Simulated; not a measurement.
## YRh on a mismatched substrate

These are results of DFT PBEsol, scalar-relativistic, plane waves, PAW, not measurements. Settings: 420 eV cutoff, 16×16×16 k-mesh, Gaussian smearing of 0.10 eV, no spin polarisation.

The relaxed crystal:

```yaml
crystal:
  lattice:
    - [3.38340, 0.00000, 0.00000]
    - [0.00000, 3.38340, 0.00000]
    - [0.00000, 0.00000, 3.38340]
  atoms:
    - { symbol: Y, position: [0.50000, 0.50000, 0.50000] }
    - { symbol: Rh, position: [0.00000, 0.00000, 0.00000] }
```

The a-b plane is strained alike in both directions, as on a substrate, while c and the atoms relax within the symmetry that the strain leaves. Stress is positive in compression; energies are free energies at the smearing used, per atom. In a metal the modulus and the response of c depend on the k mesh and the smearing, and in simple metals such as Al they can be off by tens of per cent.

```csv
strain (%),c (Å),σ in plane (GPa),ΔE (meV/atom)
-6.0,3.6296,10.19,66.45
-4.0,3.5477,6.36,26.68
-2.0,3.4725,2.57,4.65
+0.0,3.3834,-0.03,0.00
+2.0,3.3078,-3.07,6.37
+4.0,3.2581,-6.90,30.34
+6.0,3.2212,-10.68,73.23
```

Get the biaxial modulus twice, from the stresses and from the energies of the innermost pair.

From stress: M = −Δσ/Δε = (2.57 − (-3.07)) / 0.040 = 141 GPa. Two in-plane directions each store σε/2, so the energy density is Mε²: M = (mean ΔE)/(V ε²) = 5.51 meV / (19.365 Å³ × 0.020²) × 0.16022 GPa Å³/meV = 114 GPa. The gap between them shows the noise of energies of a few meV and terms beyond second order.

How well does Mε², with M from the stresses, predict the outermost points?

61.4 meV predicted against 66.5 computed at -6.0 %; 61.4 meV predicted against 73.2 computed at +6.0 %. The departures hold terms beyond second order and the noise of the energies.

How does c respond, and up to what thickness can a film with 1 % or 2 % misfit stay coherent on a thick substrate?

c answers with ε_c = −1.21 ε. In an isotropic solid that ratio is 2ν/(1 − ν), so ν = r/(2 + r) = 0.38. A film of thickness h stores Mε²h per area, 14.1 mJ/m² per nm at 1 %. The Matthews–Blakeslee balance for pure edge misfit dislocations, h = b/(8πf(1 + ν)) × (ln(h/b) + 1), with b taken as the in-plane vector a = 3.38 Å, solved by iteration, gives 3.2 nm at f = 1 % and 1.0 nm at 2 %. This is an isotropic estimate in which the moduli cancel; the real Burgers vector, glide system, anisotropy and slow kinetics can shift it by a factor of a few, mostly upward.

Wall times with 2 atoms in the input, where recorded: PBEsol single point, 5.4 s; PBEsol cell relaxation (6 runs), 71 to 79 s each. They ran on one thread of Arm Neoverse V1. Launch command: `dft run input.yaml --threads 1 --pin off --max-ram 2560MiB --backend cpu --events-out ev --progress --plain --runs-dir out`. This isn't a like-for-like benchmark. The hosts were shared, so the times are rough. The program was a development build.
